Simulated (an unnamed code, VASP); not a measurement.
## InAs in VASP and in the unnamed code

INCAR

```
PREC = Accurate
ENCUT = 520
EDIFF = 1E-6
ISMEAR = 0
SIGMA = 0.011
LREAL = F
LASPH = T
NELM = 80
ALGO = Fast
ISIF = 2
LWAVE = F
LCHARG = F
GGA = PE
```

KPOINTS

```
Automatic mesh
0
Gamma
  7 7 4
```

Contents of POSCAR:

```
InAs
1.0
    4.3113997005      0.0000000000      0.0000000000
   -2.1556998503      3.7337816665      0.0000000000
    0.0000000000      0.0000000000      7.0887855800
In As
2 2
Direct
    0.3333333333      0.6666666667      0.0005881400
    0.6666666667      0.3333333333      0.5005881400
    0.3333333333      0.6666666667      0.3749118600
    0.6666666667      0.3333333333      0.8749118600
```

The input input.yaml:

```yaml
crystal:
  lattice:
    - [4.3113997005, 0.0, 0.0]
    - [-2.1556998503, 3.7337816665, 0.0]
    - [0.0, 0.0, 7.08878558]
  atoms:
    - { symbol: In, position: [0.3333333333, 0.6666666667, 0.00058814] }
    - { symbol: In, position: [0.6666666667, 0.3333333333, 0.50058814] }
    - { symbol: As, position: [0.3333333333, 0.6666666667, 0.37491186] }
    - { symbol: As, position: [0.6666666667, 0.3333333333, 0.87491186] }
hamiltonian:
  xc: pbe
  pseudopotentials: { kind: paw }
kpoints:
  mp_grid: { grid: [7, 7, 4] }
scf:
  occupations: { method: gaussian, width: 0.011 }
output:
  forces: true
  stress: true
  eigenvalues: true
```

Measurements of this composition are mostly on another form, of space group No. 216.

Alike in both runs: task single point; functional PBE; k mesh 7 × 7 × 4; occupations gaussian, width 0.011 eV; no spin polarisation.

```csv
,VASP,unnamed code
version,VASP 6.6.1,unnamed code
potentials or method,"VASP PAW PBE potentials, release 64 (In_d, As)",unnamed-code PAW
plane-wave cutoff (eV),520,420
valence electrons in the cell,36,56
```

|  | VASP | unnamed code | unnamed code less VASP |
| --- | --- | --- | --- |
| gap on the k mesh at the Fermi level (eV) | none | none | - |
| pressure (GPa) | 2.0 | 2.0 | -0.08 |
| rms of the force components (eV/Å) | 0.006 | 0.006 | 0.0000 |

Atom by atom the forces differ by 0.000 eV/Å (rms over components). A gap of «none» marks a metal or a gap that the smearing closes. The functional is the same, so the differences come from potentials, cutoffs and numerics. The two sets of potentials don't hold the same shells in valence.

Caveats: this crystal is a semiconductor, whose small gap the functional closes, so the metal is an error of the method.

Time and hardware:

|  | VASP | unnamed code |
| --- | --- | --- |
| wall time | not given | 6.7 s |
| run on | 1 core | 2 threads |
| processor | Intel Xeon 6975P-C (Granite Rapids) | Intel Xeon at 2.5 GHz (Skylake/Cascade Lake) |
| launch command | `mpirun -np 1 vasp_std > vasp.out` | `dft run input.yaml --threads 2 --pin off --max-ram 5632MiB --backend cpu --events-out ev --progress --plain --runs-dir out` |

Each time is that of a single run on a shared host, so it is rough. A time includes anything else that the run computed. The unnamed code was a development build.
